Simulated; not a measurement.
Runs of the program on CaC2. It takes space group I4/mmm (No. 139, tetragonal). Conventional cell: a = 3.869 Å, b = 3.869 Å, c = 6.404 Å, α = 90.00°, β = 90.00°, γ = 90.00°. Ca (site symmetry 4/mmm) has 10 C at 2.58 to 2.81 Å as nearest neighbours. Around C (site symmetry 4mm) lie 1 C at 1.25 Å. The cell comes from a database or a generator and needn't be the stable form of this composition.

```csv
cell,target pressure (GPa),gap on the mesh (eV),pressure (GPa)
relaxed,0,1.05,0.0
relaxed to 10 GPa,10,0.45,10.0
relaxed to 20 GPa,20,none,20.0
relaxed to 2 GPa,2,(a),2.0
relaxed to 5 GPa,5,0.72,5.0
relaxed to 30 GPa,30,none,30.0
```

Alike in all rows: task relaxation of cell and atoms; level PBEsol; potentials or basis built-in PAW; no spin polarisation; k mesh 10 × 10 × 10; cutoff (eV) 420; smearing fermi-dirac 0.05 eV.

Problem. Estimate the missing entries.

Solution. (a) 0.91.

Caveats: the plane-wave basis is chosen anew once the cell has moved, so the energies of steps on either side of that aren't comparable; the PAW data sets come from PBE, with cores solved anew for the run's functional, which leaves a small shift of forces and pressure.

A k mesh can miss the band edges.

A gap of «none» marks a metal or a gap under the smearing width.

Run times: 6 timed runs behind this (PBEsol cell relaxation; inputs of 3 atoms) took 4.8 to 6 s of wall time each (median 5.1 s), on 2 threads of AMD EPYC 9R45 (Zen 5). Launch command: `dft run input.yaml --threads 2 --pin off --max-ram 5632MiB --backend cpu --events-out ev --progress --plain --runs-dir out`. The hosts were shared with other jobs. The program was a development build.
